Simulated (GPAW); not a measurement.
# MgO2: phonons with PBE

Crystal: MgO2.

```
Mg O
1.0
     4.82861    0.00000    0.00000
     0.00000    4.82861    0.00000
     0.00000    0.00000    4.82861
Mg O
4 8
Direct
  0.00000 0.00000 0.00000
  0.50000 0.00000 0.50000
  0.50000 0.50000 0.00000
  0.00000 0.50000 0.50000
  0.58942 0.91058 0.08942
  0.91058 0.08942 0.58942
  0.08942 0.58942 0.91058
  0.41058 0.41058 0.41058
  0.58942 0.58942 0.58942
  0.91058 0.41058 0.08942
  0.08942 0.91058 0.41058
  0.41058 0.08942 0.91058
```

The cell is a database's computed one.

```yaml
Program: GPAW 26.7.0
Task: phonons
Functional: PBE
Potentials_or_basis: GPAW PAW data sets (gpaw-data 1.2.1)
Cutoff: 680 eV
Basis: pw
k_mesh: 4 × 4 × 4
Occupations: fermi-dirac, width 0.05 eV
Spin: no spin polarisation
Maxiter: 150
Convergence: density=1e-06 eigenstates=1e-09
Supercell: 1 × 1 × 1
Supercell_k_mesh: 4 × 4 × 4
Displacement: 0.03
Relaxed_first: cell
Ecut_relax: 800
```

```
Relaxed volume                                          : 9.77 Å³/atom
Relaxed cell                                            : a = 4.894 Å, b = 4.894 Å, c = 4.894 Å, α = 90.00°, β = 90.00°, γ = 90.00°
Space group after relaxing (to 0.05 Å)                  : Pa-3 (No. 205)
Pressure after relaxing                                 : 0.0 GPa
Band gap on the k mesh                                  : 3.89 eV, indirect (least direct gap 4.07 eV)
Highest phonon frequency at Γ, LO-TO splitting left out : 874 cm⁻¹
```

Final structure:
```
CELL_PARAMETERS angstrom
4.89448 0.00000 0.00000
0.00000 4.89448 0.00000
0.00000 0.00000 4.89448
ATOMIC_POSITIONS crystal
Mg 0.00000 0.00000 0.00000
Mg 0.50000 0.00000 0.50000
Mg 0.50000 0.50000 0.00000
Mg 0.00000 0.50000 0.50000
O 0.58849 0.91151 0.08849
O 0.91151 0.08849 0.58849
O 0.08849 0.58849 0.91151
O 0.41151 0.41151 0.41151
O 0.58849 0.58849 0.58849
O 0.91151 0.41151 0.08849
O 0.08849 0.91151 0.41151
O 0.41151 0.08849 0.91151
```

Levels at points of the mesh, in eV from the valence-band top:
```csv
k point,band 42,band 43,band 44,band 45,band 46,band 47
"(0.00, 0.00, 0.00)",-0.46,0.00,0.00,4.53,4.53,4.53
"(0.50, 0.00, 0.00)",-0.68,-0.12,-0.12,3.95,3.95,4.42
"(0.50, 0.50, 0.00)",-0.48,-0.48,-0.48,4.18,4.18,4.18
"(0.50, 0.50, 0.50)",-0.54,-0.54,-0.54,4.48,4.48,4.48
```

Phonon frequencies in cm⁻¹ (negative: imaginary):
| q point | frequencies |
| --- | --- |
| (0.000, 0.000, 0.000) | 0 0 0 219 219 219 219 219 230 325 325 325 348 363 363 363 395 395 395 399 399 399 414 414 415 415 436 436 436 447 447 447 866 866 866 874 |

Wall time 30 min on 1 thread of AMD EPYC 7R43 64-Core Processor (Zen 3) (shared host), peak memory 1.1 GiB.

Caveat: the cutoff is short for stress and forces, so pressures can be off by a GPa or more; the LO-TO splitting is left out. A k mesh can miss the band edges.
